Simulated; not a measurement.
Crystal: BaO2.

```
CELL_PARAMETERS angstrom
-1.90080 1.90080 3.38930
1.90080 -1.90080 3.38930
1.90080 1.90080 -3.38930
ATOMIC_POSITIONS crystal
Ba 0.00000 0.00000 0.00000
O 0.60930 0.60930 0.00000
O 0.39070 0.39070 0.00000
```

Base run:

| Quantity | Value |
| --- | --- |
| Program | unnamed code |
| Functional | HSE06 form with a typed share of exact exchange |
| Potentials or basis | built-in PAW |
| Cutoff | 420 eV (not typed: the program's choice for these potentials) |
| k mesh | 6 × 6 × 6 |
| Occupations | fermi-dirac, width 0.05 eV |
| Spin | no spin polarisation |

Its results: band gap on the k mesh 3.18 eV, direct; pressure 1.2 GPa; largest force 0.381 eV/Å.

The run is repeated on the same cell with these changes: share of exact exchange from 0.15 to 0.1. What comes out?

Band gap on the k mesh 2.87 eV, direct; pressure 1.8 GPa; largest force 0.231 eV/Å.

Caveats: spin-orbit coupling is left out, which moves the levels of the heavy elements; the PAW data sets come from PBE, with cores solved anew for the run's functional, which leaves a small shift of forces and pressure; the thresholds are loose for stress.

A k mesh can miss the band edges.

Of two timed runs behind this (inputs of 3 atoms), the shorter took 27 s of wall time and the longer 28 s, on 2 threads of Arm Neoverse V2. Launch command: `dft run input.yaml --threads 2 --pin off --max-ram 5632MiB --backend cpu --events-out ev --progress --plain --runs-dir out`. The hosts were shared with other jobs. The program was a development build.
